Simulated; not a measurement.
# LDA, PBE, PBEsol and r²SCAN on SnP

```yaml
crystal:
  lattice:
    - [-1.91550, 1.91550, 2.98150]
    - [1.91550, -1.91550, 2.98150]
    - [1.91550, 1.91550, -2.98150]
  atoms:
    - { symbol: Sn, position: [0.00000, 0.00000, 0.00000] }
    - { symbol: P, position: [0.42800, 0.42800, 0.00000] }
```

Atoms are numbered in the order listed.

The conventional cell has a = 3.831 Å, b = 3.831 Å, c = 5.963 Å, α = 90.00°, β = 90.00°, γ = 90.00°. Sn (atom 1) is surrounded by 5 P at 2.55 to 2.74 Å. Around P (atom 2) lie 5 Sn at 2.55 to 2.74 Å.

The cell is COD entry 4343767, as deposited and not checked against the literature; nothing was relaxed.

No spin–orbit coupling, which matters for the heavy atoms here.

One fixed cell is solved with several functionals by LAPW (all electrons), scalar-relativistically. A positive pressure means that the functional wants a larger cell.

Sampling and basis: a Γ-centred 13×13×13 k mesh, Fermi–Dirac smearing of 0.05 eV, basis error target 0.5 meV/atom, no spin polarisation.

Problem. One of the runs gave P (GPa) = 1.63, force Sn1 z (eV/Å) = -0.297, lowest level at Γ above −25 eV, from the valence-band top or, without a gap, the Fermi level (eV) = -22.44. Which setting was it?
A. PBE
B. r²SCAN
C. PBEsol
D. LDA

Solution. B. The full set:
| setting | P (GPa) | force Sn1 z (eV/Å) | lowest level at Γ above −25 eV, from the valence-band top or, without a gap, the Fermi level (eV) |
| --- | --- | --- | --- |
| PBE | 3.20 | -0.407 | -21.59 |
| LDA | -1.60 | -0.308 | -21.41 |
| PBEsol | -0.04 | -0.372 | -21.48 |
| r²SCAN | 1.63 | -0.297 | -22.44 |

Run times: 4 timed runs behind this (inputs of 2 atoms) needed 76 to 91 s of wall time each, on one thread of Arm Neoverse V1 or Arm Neoverse V2. Launch command: `dft run input.yaml --threads 1 --pin off --max-ram 2048MiB --backend cpu --events-out ev --progress --plain --runs-dir out`. The hosts were shared, and the program was a development build.
